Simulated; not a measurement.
Input and command of a calculation (plane waves; scalar-relativistic PAW potentials unless the input names others):

```yaml
crystal:
  lattice:
    - [0.0, 3.1885406455, 3.1885406455]
    - [3.1885406455, 0.0, 3.1885406455]
    - [3.1885406455, 3.1885406455, 0.0]
  atoms:
    - { symbol: Rb, position: [0.0, 0.0, 0.0] }
    - { symbol: Cl, position: [0.5, 0.5, 0.5] }
basis:
  ecutwfc: 420
kpoints:
  mp_grid: { grid: [6, 6, 6] }
hamiltonian:
  xc: lda
  hubbard: { sites: [{ species: Rb, l: f, u_eff: 4.0 }] }
scf:
  occupations: { method: fixed }
  max_iter: 75
output:
  forces: true
  eigenvalues: true
  stress: true
```

```bash
dft run input.yaml --threads 1 --pin off --max-ram 1228MiB --backend cpu --events-out ev --progress --plain --runs-dir out
```

Problem. What is wrong with this input?

Solution. The program refuses it, because of a U on a shell that isn't there (hamiltonian.hubbard: not typed → {"sites": [{"species": "Rb", "l": "f", "u_eff": 4.0}]}). Without that key it is accepted.

Abridged log:
```
Error: inconsistent input (hamiltonian.hubbard.sites[].l, hamiltonian.hubbard.sites[].shell): the file of Rb doesn't list 4f, and it can't be added: PBE doesn't bind the shell 4f of the free atom, whose level lies at +0.84 eV. Type an atom or ion with it (hamiltonian.pseudopotentials.projection_atoms), take another file or name another shell
```